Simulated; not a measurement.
input.yaml

```yaml
crystal:
  lattice:
    - [-2.2199268317, 2.2199268317, 5.042779637]
    - [2.2199268317, -2.2199268317, 5.042779637]
    - [2.2199268317, 2.2199268317, -5.042779637]
  atoms:
    - { symbol: Ba, position: [0.6010171059, 0.6010171059, 0.0] }
    - { symbol: Si, position: [0.9943464747, 0.9943464747, 0.0] }
    - { symbol: Si, position: [0.3571510963, 0.8571510963, 0.5] }
    - { symbol: Si, position: [0.8571510963, 0.3571510963, 0.5] }
    - { symbol: Pt, position: [0.2491332368, 0.2491332368, 0.0] }
basis:
  ecutwfc: 420
kpoints:
  mp_grid: { grid: [12, 12, 12] }
  band_path:
    path:
      - [[0.0, 0.0, 0.0], [0.0, 0.0, 0.5], [0.25, 0.25, 0.25], [0.0, 0.5, 0.0], [0.0, 0.0, 0.0], [0.5, 0.5, -0.5], [0.29844817, 0.70155183, -0.29844817]]
      - [[-0.29844817, 0.29844817, 0.29844817], [0.0, 0.0, 0.0]]
      - [[0.0, 0.0, 0.5], [-0.09689633, 0.09689633, 0.5]]
      - [[0.5, 0.5, -0.09689633], [0.5, 0.5, -0.5]]
    npoints: 14
hamiltonian:
  xc: lda
scf:
  occupations: { method: gaussian, width: 0.1 }
  n_extra_bands: 12
output:
  forces: true
  stress: true
  eigenvalues: true
  populations: true
  dos: { projected: true, de: 0.02, nscf_kmesh: { grid: [18, 18, 18] } }
  bader: true
```

Run as
```bash
dft run input.yaml --threads 2 --pin off --max-ram 5120MiB --backend cpu --events-out ev --progress --plain --runs-dir out
```

Computed with an electronic-structure code, DFT LDA, scalar-relativistic, plane waves, PAW.

From the run's log, abridged:

```
scf.n_extra_bands = 12 over 20 filled bands (N_el = 40.0): the run solves 32 bands
Pseudopotentials: kind: paw
Pseudopotential: Ba, paw, valence charge 10, recommended cutoff 420 eV (normal)
Pseudopotential: Si, paw, valence charge 4, recommended cutoff 420 eV (normal)
Pseudopotential: Pt, paw, valence charge 18, recommended cutoff 420 eV (normal)
Functional definition: SPW92
Crystal: 5 atoms, lattice volume = 99.405 Å³
Basis set: ecut = 420 eV, 1961 PW (Γ)
Bands: 32, of which v1, the nominal top of the filled ones, is band 20 counted from 1 (19 counted from 0)
Symmetry: 8 space group operations
Space group: I4mm (ITA 107), of the structure as read, at distance tolerance 4.6e-5 Å
k-points: 163 of 1728 (time reversal used)
Initial density: superposition of atomic densities (neutral atoms: chi_scale 0, normalization atom), corrected by the library's trained network
Initial wavefunctions: pseudopotential atomic-orbital guess
Functional: x = slater, c = lda
SCF iter   1: F=—  HF=-19854.055062 eV  |F-HF|=—  |Δ(HF+E_count)|=         —  Δρ=4.96e-3  dr2=1.77e-2  ethr=1.77e-3  ⟨swp⟩=8.0  Hψ=28985  notcnv=0  defer=314
SCF iter   2: F=—  HF=-19854.052485 eV  |F-HF|=—  |Δ(HF+E_count)|=   2.58e-3  Δρ=2.87e-3  dr2=6.59e-3  ethr=4.42e-5  ⟨swp⟩=2.4  Hψ=8454  notcnv=0  defer=504
SCF iter   3: F=—  HF=-19854.051000 eV  |F-HF|=—  |Δ(HF+E_count)|=   1.49e-3  Δρ=1.17e-3  dr2=1.90e-3  ethr=1.65e-5  ⟨swp⟩=2.3  Hψ=7201  notcnv=0  defer=504
SCF iter   4: F=—  HF=-19854.050544 eV  |F-HF|=—  |Δ(HF+E_count)|=   4.56e-4  Δρ=2.32e-4  dr2=5.71e-5  ethr=4.74e-6  ⟨swp⟩=2.6  Hψ=7482  notcnv=0  defer=504
SCF iter   5: F=—  HF=-19854.050536 eV  |F-HF|=—  |Δ(HF+E_count)|=   8.19e-6  Δρ=6.07e-5  dr2=6.71e-6  ethr=1.43e-7  ⟨swp⟩=2.4  Hψ=7280  notcnv=0  defer=504
SCF iter   6: F=—  HF=-19854.050534 eV  |F-HF|=—  |Δ(HF+E_count)|=   1.54e-6  Δρ=1.77e-5  dr2=6.88e-7  ethr=1.68e-8  ⟨swp⟩=2.4  Hψ=6576  notcnv=0  defer=504
SCF iter   7: F=-19854.050534 eV  HF=-19854.050534 eV  |F-HF|=2.36e-8  |Δ(HF+E_count)|=   1.66e-7  Δρ=3.23e-6  dr2=2.98e-8  ethr=2.50e-10  ⟨swp⟩=13.0  Hψ=30444  notcnv=0
SCF 1 converged in 7 iterations: F = -19854.050534 eV  dr2 = 2.98e-8
SCF converged after 7 iterations
Free energy (F): -19854.050534 eV
Harris-Foulkes:  -19854.050534 eV  (|F-HF|=2.36e-8)
Internal energy: -19854.042846 eV  (E = F + TS)
E sigma→0 (E₀):  -19854.046690 eV
Entropy (-TS):   -0.007688 eV (-1.538 meV/atom)
Fermi energy:    11.384143 eV
--- Per-component energies (eV) ---
  E_band       = -294.298256
  E_kinetic    = 930.681694
  E_local      = -3087.231501  (includes V_loc(G=0)·N_el)
  E_nonlocal   = 343.978572
  E_hartree    = 1221.993826
  E_xc         = -595.136024
  E_vxc        = -584.478596  (∫ρ·V_xc dr)
  E_paw        = -15692.340449  (= ΣΔE_a)
  E_vpaw       = -341.240614  (= ΣTr[D̂ρ^β])
  E_aug_tail   = 0.000187  (compensation charges beyond the density's cutoff)
  E_ewald      = -2976.988529
  E_core_change = 0.999377  (= ΣΔE_core)
  E_smearing   = -0.007688  (= −TS)
--- Forces (eV/Å), atoms counted from 1 ---
  atom   1  Ba     0.00000000     0.00000000    -0.01167691
  atom   2  Si     0.00000000     0.00000000     0.16738379
  atom   3  Si     0.00000000     0.00000000    -0.16183200
  atom   4  Si     0.00000000     0.00000000    -0.16183200
  atom   5  Pt     0.00000000     0.00000000     0.16800089
--- Stress (GPa, compression-positive) ---
       -5.343232       0.000000       0.000000
        0.000000      -5.343232       0.000000
        0.000000       0.000000      -5.586883
  P = ⅓ Tr σ = -5.4244 GPa (-54.244 kbar)
--- Band table (eV; the first three rows and the last of 163) ---
  k-point 0: bands = ["-87.5869", "-41.7252", "-41.7252", "-41.6577", "-15.6225", "-1.2423", "-0.8520", "-0.8520", "0.2258", "4.6786", "5.1673", "6.3336", "6.3336", "7.6291", "7.7228", "8.4165", "8.4450", "9.3348", "9.3348", "11.9635", "11.9635", "12.6749", "12.7550", "15.3329", "15.6763", "15.6763", "16.2032", "17.4143", "17.4143", "17.8268", "17.9474", "18.6388"]
  k-point 1: bands = ["-87.5869", "-41.7253", "-41.7253", "-41.6577", "-15.6194", "-1.2347", "-0.9580", "-0.8792", "0.4262", "4.5177", "5.0987", "6.2300", "6.3799", "7.6775", "7.7811", "8.3921", "8.4970", "9.5433", "9.5917", "11.2085", "11.4966", "12.8431", "13.3249", "15.1583", "15.5694", "15.6315", "16.6459", "17.3116", "17.4769", "17.8195", "17.8949", "18.6580"]
  k-point 2: bands = ["-87.5869", "-41.7254", "-41.7254", "-41.6577", "-15.6111", "-1.2345", "-1.1124", "-0.9520", "0.8721", "4.1514", "4.8926", "6.1678", "6.5233", "7.5316", "7.8630", "8.3605", "8.5785", "9.6534", "10.2703", "10.4677", "11.0070", "13.1029", "14.2306", "14.3276", "15.5489", "15.5499", "16.8184", "16.9391", "17.4006", "18.0566", "18.5632", "18.7169"]
  k-point 162: bands = ["-87.5869", "-41.7252", "-41.7252", "-41.6577", "-15.6179", "-1.8517", "-0.8691", "-0.8691", "1.6827", "3.8160", "4.4972", "6.6130", "6.6130", "6.8262", "7.7567", "8.9223", "8.9223", "9.0368", "10.9759", "12.8232", "12.8232", "13.4137", "13.6432", "14.1939", "14.2535", "14.2535", "14.4044", "15.0536", "16.0430", "16.4588", "16.4588", "18.2608"]
--- Löwdin populations: 5 sites ---
  site symbol q [e]
     0     Ba      8.2912
     1     Si      4.4559
     2     Si      4.3786
     3     Si      4.3786
     4     Pt     17.7941
  spilling = 0.017543 (of n_electrons = 40.000000)
--- Bader charges: 5 sites ---
  site symbol charge [e]  shift [e]
     0     Ba      1.1333     0.0000
     1     Si     -0.1929     0.0001
     2     Si      0.2658     0.0011
     3     Si      0.2657     0.0011
     4     Pt     -1.4720     0.0022
  estimated error of the sums over rays = 1.0e-3 e
```

Self-consistency was reached.

Time: 120 s on 2 threads of Arm Neoverse V2 (shared host), peak memory 1.1 GiB.

Spin-orbit coupling is left out, which matters for the bands of heavy elements.